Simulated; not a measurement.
LuN under changes of volume

One of the cells (13.532 Å³/atom); the others are scaled copies at fixed shape and fractional positions:

```
CELL_PARAMETERS angstrom
0.00000 2.38300 2.38300
2.38300 0.00000 2.38300
2.38300 2.38300 0.00000
ATOMIC_POSITIONS crystal
Lu 0.00000 0.00000 0.00000
N 0.50000 0.50000 0.50000
```

- Program: an electronic-structure code
- Functional: PBEsol
- Potentials or basis: all-electron LAPW, scalar-relativistic
- Cutoff: 307 eV (chosen from the basis error)
- Basis error allowed: 0.001 eV/atom
- k mesh: 10 × 10 × 10
- Occupations: fermi-dirac, width 0.05 eV
- Spin: no spin polarisation

```csv
volume (Å³/atom),energy over the lowest point (meV/atom),pressure (GPa)
12.720,3.41,4.0
12.991,0.00,0.0
13.262,3.05,-3.6
13.532,11.95,-6.9
13.803,26.11,-9.8
14.074,?,?
14.344,68.11,-14.9
```

Task: What does the run at 14.074 Å³/atom give?

Result: Energy over the lowest point 44.99 meV/atom; pressure -12.5 GPa.

Worked out: A Birch-Murnaghan fit of order 3 (a polynomial in V^(-2/3)) to the other rows has its minimum at 12.99 Å³/atom with B0 = V·E''(V) = 184 GPa and B' = 4.1. It gives 45.02 meV/atom at 14.074 Å³/atom, against the run's 44.99, and -dE/dV = -12.5 GPa, against -12.5.

Energies are extrapolated to zero smearing.

Timing: 7 timed runs behind this (PBEsol single point; inputs of 2 atoms) took 10 to 11 s of wall time each (median 11 s), on one thread of Arm Neoverse V2. Launch command: `dft run input.yaml --threads 1 --pin off --max-ram 3072MiB --backend cpu --events-out ev --progress --plain --runs-dir out`. The hosts were shared, so the times are rough. The program was a development build.
